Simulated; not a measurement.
Runs of the program on HgSe. It takes space group F-43m (No. 216, cubic). Conventional cell: a = 6.078 Å, b = 6.078 Å, c = 6.078 Å, α = 90.00°, β = 90.00°, γ = 90.00°. Hg (site symmetry -43m) has 4 Se at 2.63 Å as nearest neighbours. Around Se (site symmetry -43m) lie 4 Hg at 2.63 Å.

```csv
task,level,potentials or basis,spin,fixed moment (μB),cell,k mesh,cutoff (eV),smearing,basis xc grid,scf mixing preconditioner,scf algorithm,basis error allowed,other keys,mesh quality,gap on the mesh (eV),pressure (GPa)
elastic constants,B88-PBE,"all-electron LAPW, scalar-relativistic",off,-,as given,6 × 6 × 6,324,fermi-dirac 0.05 eV,-,-,-,0.0005 eV/atom,-,coarse,none,4.7
single point,PBE,"all-electron LAPW, scalar-relativistic",off,-,as given,5 × 5 × 5,256,fermi-dirac 0.02 eV,-,-,-,0.002 eV/atom,-,coarse,none,4.9
density of states,r2SCAN-PBE,"all-electron LAPW, scalar-relativistic","collinear, ferromagnetic start",-,volume scaled by 0.96,8 × 8 × 8,288,gaussian 0.025 eV,-,-,-,0.001 eV/atom,-,not flagged,none,4.9
single point,PBE,"all-electron LAPW, scalar-relativistic",off,-,as given,4 × 4 × 4,256,fermi-dirac 0.03 eV,-,-,-,0.002 eV/atom,-,coarse,none,(a)
```

Task: Estimate the missing entries.

Result: (a) 5.1.

Caveats: some runs use coarse meshes; the k mesh is thin for a metal, which can move the energy by tens of meV per atom (some runs); the cell is more than 3 GPa from zero pressure, which shifts response properties (some runs); elastic constants of metals need much finer meshes, so these are rough (some runs); the starting moments weren't kept (some runs).

A k mesh can miss the band edges, and the runs leave out spin-orbit coupling on Hg, Se.

A gap of «none» marks a metal or a gap under the smearing width.

Timing: 4 timed runs behind this (inputs of 2 atoms) took 3.1 s to 2.3 min of wall time each, on one thread of various AMD EPYC and Intel Xeon processors. Of these: PBE single point (2 runs), 3.1 to 5.1 s each; B88-PBE elastic-constant run, 2.1 min. Launch command: `dft run input.yaml --threads 1 --pin off --max-ram 2560MiB --backend cpu --events-out ev --progress --plain --runs-dir out`. This isn't a like-for-like benchmark. The hosts were shared, and the program was a development build.
